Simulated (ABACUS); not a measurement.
# BaVO3 (Pm-3m) in ABACUS: equation of state

How stiff is BaVO3 in PBE, and what volume does it want? The cell is scaled to several volumes.

Everything below comes from runs of ABACUS 3.10.1. Logs are shortened: lines on timing, memory, paths and dates and some standing lists are left out, and cuts for length are marked.

### 1 The structure

Symmetry: Pm-3m, No. 221, cubic system. The conventional cell has a = 3.982 Å, b = 3.982 Å, c = 3.982 Å, α = 90.00°, β = 90.00°, γ = 90.00°. Ba (site symmetry m-3m) has 12 O at 2.82 Å as nearest neighbours. V (site symmetry m-3m) has 6 O at 1.99 Å as nearest neighbours. O (site symmetry 4/mmm) has 2 V at 1.99 Å as nearest neighbours.

The cell comes from a database or a generator and needn't be the stable form of this composition.

### 2 Equation of state, PBE, collinear spin, ferromagnetic start, 11.87 Å³/atom (volume scaled by 0.94)

File INPUT:

```
INPUT_PARAMETERS
suffix              BaVO3
calculation         scf
basis_type          pw
pseudo_dir          ./
symmetry            1
dft_functional      pbe
ecutwfc             84
pseudo_rcut         10
nspin               2
nbands              27
ks_solver           dav
smearing_method     fd
smearing_sigma      0.00367493
scf_thr             1e-08
scf_nmax            100
mixing_type         broyden
mixing_beta         0.4
cal_force           1
cal_stress          1
kpar                4
```

File STRU:

```
ATOMIC_SPECIES
Ba 137.3270 Ba.upf
V 50.9415 V.upf
O 15.9990 O.upf

LATTICE_CONSTANT
1.8897261246

LATTICE_VECTORS
3.9011869842 0.0000000000 0.0000000000
0.0000000000 3.9011869842 0.0000000000
0.0000000000 0.0000000000 3.9011869842

ATOMIC_POSITIONS
Direct

Ba
0.0
1
0.0000000000 0.0000000000 0.0000000000 1 1 1 mag 0

V
0.0
1
0.5000000000 0.5000000000 0.5000000000 1 1 1 mag 2

O
0.0
3
0.5000000000 0.5000000000 0.0000000000 1 1 1 mag 0
0.0000000000 0.5000000000 0.5000000000 1 1 1 mag 0
0.5000000000 0.0000000000 0.5000000000 1 1 1 mag 0
```

File KPT:

```
K_POINTS
0
Gamma
7 7 7 0 0 0
```

Potentials or basis: PseudoDojo NC SR 0.4.1 PBE standard, plane waves.

Started as:

```sh
$ OMP_NUM_THREADS=1 mpirun -np 4 abacus > log
```

running log:

```text
ABACUS v3.10.1

               Atomic-orbital Based Ab-initio Computation at UStc

 ------------------------------------------------------------------------------------

 READING GENERAL INFORMATION
                           global_out_dir = OUT.BaVO3/
                           global_in_card = INPUT
                               pseudo_dir = ./
                              orbital_dir =
                                    DSIZE = 4
                                    GSIZE = 1

 READING UNITCELL INFORMATION
                                    ntype = 3
                  lattice constant (Bohr) = 1.88973
              lattice constant (Angstrom) = 1

 READING ATOM TYPE 1
                               atom label = Ba
                      L=0, number of zeta = 1
                      L=1, number of zeta = 1
                      L=2, number of zeta = 1
             number of atom for this type = 1
               magnetization of element 1 = 0

 READING ATOM TYPE 2
                               atom label = V
                      L=0, number of zeta = 1
                      L=1, number of zeta = 1
                      L=2, number of zeta = 1
             number of atom for this type = 1
               magnetization of element 2 = 2

 READING ATOM TYPE 3
                               atom label = O
                      L=0, number of zeta = 1
                      L=1, number of zeta = 1
                      L=2, number of zeta = 1
             number of atom for this type = 3
               magnetization of element 3 = 0

                        TOTAL ATOM NUMBER = 5
DIRECT COORDINATES
    atom                   x                   y                   z     mag                  vx                  vy                  vz
taud_Ba1            0.0000000000        0.0000000000        0.0000000000  0.0000        0.0000000000        0.0000000000        0.0000000000
taud_V1            0.5000000000        0.5000000000        0.5000000000  2.0000        0.0000000000        0.0000000000        0.0000000000
taud_O1            0.5000000000        0.5000000000        0.0000000000  0.0000        0.0000000000        0.0000000000        0.0000000000
taud_O2            0.0000000000        0.5000000000        0.5000000000  0.0000        0.0000000000        0.0000000000        0.0000000000
taud_O3            0.5000000000        0.0000000000        0.5000000000  0.0000        0.0000000000        0.0000000000        0.0000000000

                          Volume (Bohr^3) = 400.67
                             Volume (A^3) = 59.3731

 Lattice vectors: (Cartesian coordinate: in unit of a_0)
             +3.90119                  +0                  +0
                   +0            +3.90119                  +0
                   +0                  +0            +3.90119
 Reciprocal vectors: (Cartesian coordinate: in unit of 2 pi/a_0)
            +0.256332                  -0                  +0
                   -0           +0.256332                  -0
                   +0                  -0           +0.256332
 The esolver type has been set to : ksdft_pw

                PAO radial cut off (Bohr) = 10

 Read in pseudopotential file is Ba.upf
                     pseudopotential type = NC
          exchange-correlation functional = PBE
                 nonlocal core correction = 1
                        valence electrons = 10
                                     lmax = 2
                           number of zeta = 3
                     number of projectors = 6
                           L of projector = 0
[... 5 lines left out ...]
                PAO radial cut off (Bohr) = 10

 Read in pseudopotential file is V.upf
                     pseudopotential type = NC
          exchange-correlation functional = PBE
                 nonlocal core correction = 1
                        valence electrons = 13
                                     lmax = 2
                           number of zeta = 4
                     number of projectors = 6
                           L of projector = 0
[... 5 lines left out ...]
                PAO radial cut off (Bohr) = 10

 Read in pseudopotential file is O.upf
                     pseudopotential type = NC
          exchange-correlation functional = PBE
                 nonlocal core correction = 1
                        valence electrons = 6
                                     lmax = 2
                           number of zeta = 2
                     number of projectors = 5
                           L of projector = 0
                           L of projector = 0
                           L of projector = 1
                           L of projector = 1
                           L of projector = 2
     initial pseudo atomic orbital number = 27
 The readin total magnetization is 2

 SETUP THE ELECTRONS NUMBER
            electron number of element Ba = 10
      total electron number of element Ba = 10
             electron number of element V = 13
       total electron number of element V = 13
             electron number of element O = 6
       total electron number of element O = 18
            AUTOSET number of electrons:  = 41
[... 72 lines left out ...]
                   Input type of k points = Monkhorst-Pack(Gamma)
                                   nkstot = 343
                       right hand lattice = 1
(for reciprocal lattice: )
                             BRAVAIS TYPE = 1
                     BRAVAIS LATTICE NAME = 01. Cubic P (simple)
                                    ibrav = 1
                       right hand lattice = 1
(for k-lattice: )
                             BRAVAIS TYPE = 1
                     BRAVAIS LATTICE NAME = 01. Cubic P (simple)
                                    ibrav = 1
                       right hand lattice = 1
                        ROTATION MATRICES = 48
                               nkstot_ibz = 20
K-POINTS REDUCTION ACCORDING TO SYMMETRY
     IBZ    DIRECT_X    DIRECT_Y    DIRECT_Z  WEIGHT  ibz2bz
       1  0.00000000  0.00000000  0.00000000  0.0029       0
       2  0.14285714  0.00000000  0.00000000  0.0175       1
       3  0.28571429  0.00000000  0.00000000  0.0175       2
       4  0.42857143  0.00000000  0.00000000  0.0175       3
       5  0.14285714  0.14285714  0.00000000  0.0350       8
       6  0.28571429  0.14285714  0.00000000  0.0700       9
[... 12 lines left out ...]
      19  0.42857143  0.28571429  0.42857143  0.0700     122
      20  0.42857143  0.42857143  0.42857143  0.0233     171

                               nkstot now = 20
[... K-POINTS DIRECT COORDINATES: 20 rows ...]

           k-point number in this process = 5
       minimum distributed K point number = 5
[... stars of the k points ...]
                             nks(nspin=2) = 10
                          nkstot(nspin=2) = 40

[... K-POINTS CARTESIAN COORDINATES: 10 rows ...]

[... K-POINTS DIRECT COORDINATES: 10 rows ...]

 SETUP PLANE WAVES FOR WAVE FUNCTIONS
     energy cutoff for wavefunc (unit:Ry) = 84
              fft grid for wave functions = [ 45, 45, 45 ]
                    number of plane waves = 5887
                         number of sticks = 401

 PARALLEL PW FOR WAVE FUNCTIONS
     PROC   COLUMNS(POT)             PW
        1            401           5887
 --------------- sum -------------------
        1            401           5887

 SETUP NONLOCAL PSEUDOPOTENTIALS IN PLANE WAVE BASIS
 Ba non-local projectors:
 projector 1 L=0
 projector 2 L=0
 projector 3 L=1
 projector 4 L=1
 projector 5 L=2
 projector 6 L=2
 V non-local projectors:
 projector 1 L=0
 projector 2 L=0
 projector 3 L=1
 projector 4 L=1
 projector 5 L=2
 projector 6 L=2
 O non-local projectors:
 projector 1 L=0
 projector 2 L=0
 projector 3 L=1
 projector 4 L=1
 projector 5 L=2
      TOTAL NUMBER OF NONLOCAL PROJECTORS = 75

 Init Non-Local PseudoPotential table :
 Init Non-Local-Pseudopotential done.

                                     npwx = 5217

 Make real space PAO into reciprocal space.
       max mesh points in Pseudopotential = 1001
     dq(describe PAO in reciprocal space) = 0.01
                                    max q = 1104

 number of pseudo atomic orbitals for Ba is 3
WARNING: norm of atomic wavefunction # 3 of atomic type Ba is 0.995853, renormalized

 number of pseudo atomic orbitals for V is 4
WARNING: norm of atomic wavefunction # 3 of atomic type V is 0.999996, renormalized
WARNING: norm of atomic wavefunction # 4 of atomic type V is 0.999746, renormalized

 number of pseudo atomic orbitals for O is 2

 -------------------------------------------
 SELF-CONSISTENT
 -------------------------------------------
                                 init_chg = atomic

 PW ALGORITHM --------------- ION=   1  ELEC=   1--------------------------------

          total magnetism (Bohr mag/cell) = 0.999938
       absolute magnetism (Bohr mag/cell) = 1.101
                        nelec for spin up = 21
                      nelec for spin down = 20
[... 209 lines left out ...]
 Density error is 3.01757365167e-09
                          Error Threshold = 3.52548895622e-11
----------------------------------------------------------
     Energy           Rydberg                 eV
----------------------------------------------------------
 E_KohnSham     -303.5191631220      -4129.5900706509
 E_KS(sigma->0) -303.5187357036      -4129.5842553247
 E_Harris       -303.5193639148      -4129.5928025762
 E_band         -9.8131269213        -133.5144413274
 E_one_elec     -86.0412078970       -1170.6506902020
 E_Hartree      69.0524224296        939.5064057460
 E_xc           -61.5493464616       -837.4218200533
 E_Ewald        -224.9801763562      -3061.0123354893
 E_entropy(-TS) -0.0008548369        -0.0116306523
 E_descf        0.0000000000         0.0000000000
 E_exx          0.0000000000         0.0000000000
 E_Fermi        0.9780540134         13.3071075335
----------------------------------------------------------

 charge density convergence is achieved
 final etot is -4129.5900707 eV
 EFERMI = 13.307107533 eV

 STATE ENERGY(eV) AND OCCUPATIONS    NSPIN == 2
SPIN UP :
 1/5 kpoint (Cartesian) = 0.0000 0.0000 0.0000 (5185 pws)
       1       -52.4540     0.00291545
       2       -26.2764     0.00291545
       3       -26.2764     0.00291545
       4       -26.2764     0.00291545
       5       -13.1630     0.00291545
       6       -5.76046     0.00291545
[... 135 lines left out ...]
      26        17.4216    6.39702e-38
      27        17.5304    7.25177e-39

SPIN DOWN :
 1/5 kpoint (Cartesian) = 0.0000 0.0000 0.0000 (5185 pws)
       1       -52.4557     0.00291545
       2       -26.2782     0.00291545
       3       -26.2782     0.00291545
       4       -26.2782     0.00291545
       5       -13.1630     0.00291545
       6       -5.76037     0.00291545
[... 19 lines left out ...]
      26        16.6837    1.36659e-32
      27        16.6837    1.36659e-32

[... levels at 4 further k points ...]

------------------------------------------------------------------------------------------
 TOTAL-FORCE (eV/Angstrom)
------------------------------------------------------------------------------------------
                       Ba1         0.0000000000         0.0000000000         0.0000000000
                        V1         0.0000000000         0.0000000000         0.0000000000
                        O1         0.0000000000         0.0000000000         0.0000000000
                        O2         0.0000000000         0.0000000000         0.0000000000
                        O3         0.0000000000         0.0000000000         0.0000000000
------------------------------------------------------------------------------------------

----------------------------------------------------------------
 TOTAL-STRESS (KBAR)
----------------------------------------------------------------
        68.5719892841         0.0000000000        -0.0000000000
         0.0000000000        68.5719892841         0.0000000000
        -0.0000000000        -0.0000000000        68.5719892841
----------------------------------------------------------------
 TOTAL-PRESSURE: 68.571989 KBAR

 --------------------------------------------
 !FINAL_ETOT_IS -4129.5900706508728035 eV
 --------------------------------------------
```

Wall time 22 s (4 MPI ranks of Intel Xeon 6975P-C (Granite Rapids), shared host); peak memory 0.64 GiB.

Results:

| Quantity | Value |
| --- | --- |
| Free energy | -4129.5901 eV |
| Pressure | 6.9 GPa |
| Band gap on the k mesh | none (metal or under the smearing width) |
| Net moment | 0.00 μB per cell |
| Absolute moment | 0.00 μB per cell |

Caveat: this release of the barium file is off; semilocal functionals often make such compounds metallic where correlation or magnetic order opens a gap, which also shifts bond lengths.

### 3 Equation of state, PBE, collinear spin, ferromagnetic start, 12.13 Å³/atom (volume scaled by 0.96)

INPUT is that of step 2.

STRU, as its differences from that of step 2:

```diff
@@ -9,5 +9,5 @@
 LATTICE_VECTORS
-3.9011869842 0.0000000000 0.0000000000
-0.0000000000 3.9011869842 0.0000000000
-0.0000000000 0.0000000000 3.9011869842
+3.9286610371 0.0000000000 0.0000000000
+0.0000000000 3.9286610371 0.0000000000
+0.0000000000 0.0000000000 3.9286610371
```

KPT is that of step 2.

Potentials or basis: PseudoDojo NC SR 0.4.1 PBE standard, plane waves.

Started as:

```sh
$ OMP_NUM_THREADS=1 mpirun -np 4 abacus > log
```

It took 23 s on 4 MPI ranks of Intel Xeon 6975P-C (Granite Rapids), shared host; peak memory 0.64 GiB.

The run converged. Its results:

- Free energy: -4129.6281 eV
- Pressure: 2.8 GPa
- Band gap on the k mesh: none (metal or under the smearing width)
- Net moment: 0.00 μB per cell
- Absolute moment: 0.00 μB per cell

Caveat: this release of the barium file is off; semilocal functionals often make such compounds metallic where correlation or magnetic order opens a gap, which also shifts bond lengths.

(Part 1 of 2 ends here.)
